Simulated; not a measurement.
Space group Fd-3m:1 (No. 227). a = 7.343 Å, b = 7.343 Å, c = 7.343 Å, α = 90.00°, β = 90.00°, γ = 90.00°
```
atom site symmetry x y z
  Zr    8a      -43m  0.5000  0.0000  0.5000
  Zn   16d      .-3m  0.1250  0.6250  0.1250
```

Equation of state of this ZrZn$_{2}$ structure (not necessarily the ground state), with shape and atoms relaxed at each volume where symmetry leaves them free. It has no gap at any of these volumes. Computed with DFT r2SCAN, scalar-relativistic, plane waves, PAW.

Plane waves to 500 eV, a k mesh through Γ of 8×8×8 on the computed 6-atom cell and Gaussian smearing (0.10 eV); no spin polarisation.

```tsv
V (Å³/atom)	E − E(largest V) (meV/atom)	P (GPa)
15.506	3.57	7.95
16.001	-13.99	3.64
16.496	-19.29	-0.04
16.991	-14.12	-3.18
17.486	0.00	-5.86
```

Task: Fit a third-order Birch–Murnaghan equation to E(V).

Result: V0 = 16.49 Å³/atom, B0 = 113 GPa, B0' = 4.2.

Wall-clock times with 6 atoms in the input, where recorded: r2SCAN single point (4 runs), 18 to 19 s each; r2SCAN cell relaxation, 71 s. They ran on one thread (processor not recorded). The times give a sense of scale, and aren't a controlled comparison. The program was a development build.
